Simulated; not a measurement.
CrCuSe2:

```
Se Cu Cr
1.0
     1.83800    1.06117    6.45667
    -1.83800    1.06117    6.45667
     0.00000   -2.12234    6.45667
Se Cu Cr
2 1 1
Direct
  0.26100 0.26100 0.26100
  0.73900 0.73900 0.73900
  0.85600 0.85600 0.85600
  0.00000 0.00000 0.00000
```

Base run:

* Program: an electronic-structure code
* Functional: r2SCAN
* Potentials or basis: all-electron LAPW, scalar-relativistic
* Cutoff: 351 eV (chosen from the basis error)
* Basis error allowed: 0.002 eV/atom
* k mesh: 9 × 9 × 9
* Occupations: fermi-dirac, width 0.05 eV
* Spin: collinear spin, ferromagnetic start
* Starting moments: [0.0, 0.0, 0.6, 3.0] μB

Its results: band gap on the k mesh 0.29 eV, indirect (least direct gap 0.94 eV); pressure 0.9 GPa; net moment 3.00 μB per cell; site moments Se -0.05, -0.10; Cu -0.02; Cr +2.91 μB; largest force 0.939 eV/Å.

Q: The run is repeated on the same cell with these changes: functional from r2SCAN to LDA. What comes out?

A: Band gap on the k mesh 0.06 eV, indirect (least direct gap 0.37 eV); pressure -5.9 GPa; net moment 2.99 μB per cell; site moments Se -0.02, -0.07; Cu +0.00; Cr +2.77 μB; largest force 0.817 eV/Å.

r2SCAN gives the wider gap, since meta-GGAs in the generalised Kohn-Sham scheme recover part of the derivative discontinuity.

Caveats: only a ferromagnetic start was run, and an antiferromagnetic order may lie lower in energy.

A k mesh can miss the band edges.

Wall times with 4 atoms in the input: LDA band structure, 3.4 min; r2SCAN band structure, 4.3 min. They ran on 4 threads of Intel Xeon at 2.5 GHz (Skylake/Cascade Lake). Launch command: `dft run input.yaml --threads 4 --pin off --max-ram 12288MiB --backend cpu --events-out ev --progress --plain --runs-dir out`. This isn't a like-for-like benchmark. The hosts were shared, and the program was a development build.
